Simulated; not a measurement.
The system is NbAs.

```
Nb As
1.0
    -1.72585    1.72585    5.84000
     1.72585   -1.72585    5.84000
     1.72585    1.72585   -5.84000
Nb As
2 2
Direct
  0.50000 0.00000 0.50000
  0.75000 0.75000 0.00000
  0.91600 0.41600 0.50000
  0.16600 0.16600 0.00000
```

Base run:

```yaml
Program: an electronic-structure code
Functional: PBEsol
Potentials_or_basis: all-electron LAPW, non-relativistic
Cutoff: 247 eV
Density_cutoff: 987 eV
Basis_error_allowed: 0.002 eV/atom
k_mesh: 11 × 11 × 11
Occupations: fermi-dirac, width 0.05 eV
Spin: no spin polarisation
```

Its results: pressure -0.6 GPa; largest force 0.314 eV/Å.

Question: After a change of settings the same cell gave: pressure -2.3 GPa; largest force 0.288 eV/Å. Which change was it?
A. functional from PBEsol to r2SCAN; potentials or basis from all-electron LAPW, non-relativistic to all-electron LAPW, scalar-relativistic
B. potentials or basis from all-electron LAPW, non-relativistic to all-electron LAPW, scalar-relativistic
C. functional from PBEsol to PBE; potentials or basis from all-electron LAPW, non-relativistic to all-electron LAPW, scalar-relativistic
D. functional from PBEsol to LDA; potentials or basis from all-electron LAPW, non-relativistic to all-electron LAPW, scalar-relativistic

Answer: B.

Caveats: relativity is left out, which matters for the heavier elements (some runs).

Not every run made on this cell is shown here.

Timing: 12 timed runs behind this (inputs of 4 atoms) took 66 s to 4.2 min of wall time each (median 2.4 min), on 2 threads of Arm Neoverse V1 or Arm Neoverse V2. For example: PBEsol band structure (4 runs), 66 s to 2.4 min each; LDA band structure, 2.8 min; PBE band structure, 2.8 min; PBEsol single point, 3 min; r2SCAN band structure, 3.1 min. This isn't a like-for-like benchmark. The hosts were shared, so the times are rough. The program was a development build.
